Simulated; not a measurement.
## Compressing ZrH2: a fit and a missing row

ZrH2, I4/mmm, a = 3.522 Å, c = 4.429 Å. The structure is a COD entry; whether it is the stable form wasn't checked. The program: r2SCAN, PAW, 500 eV, Γ-centred 16×16×16 mesh on 3 atoms, Gaussian smearing 0.10 eV; no spin polarisation. Shape and atoms are relaxed at each volume; pressure is positive in compression.

| V (Å³/atom) | P (GPa) |
| --- | --- |
| 8.607 | ? |
| 8.881 | 4.43 |
| 9.156 | 0.01 |
| 9.431 | -3.81 |
| 9.705 | -7.13 |

Q: Take V0 = 9.156 Å³/atom, count pressures from its P0 = 0.01 GPa, fit the third-order Birch–Murnaghan form to the other rows, and predict the missing pressure.

A: With the Eulerian strain f = ½[(V0/V)^(2/3) − 1] and y = (P − P0)/[3f(1 + 2f)^(5/2)], the form is the line y = B0 + 1.5 B0 (B0′ − 4) f. Rows (f, y): 0.01027, 136.4; -0.00977, 136.9; -0.01904, 137.7. Means f = -0.006180, y = 137.00; Σ(Δf)² = 0.0004489, ΣΔfΔy = -0.01851; the slope is their ratio. y = 136.7 − 41.24 f GPa, so B0 = 136.7 GPa and B0′ = 4 + 2 × (-41.24)/(3 × 136.7) = 3.80. At V = 8.607, f = 0.02104, y = 135.83 and P = 9.51 GPa. The run gave 9.52 GPa, so the fit is 0.01 GPa too low, within twice the rms miss on the fitted rows (0.008 GPa). The form still works here, 33 % of the fitted range beyond its end.

Cost: 5 runs of about 5.6 core-minutes in all, on Arm Neoverse V1 (shared hosts).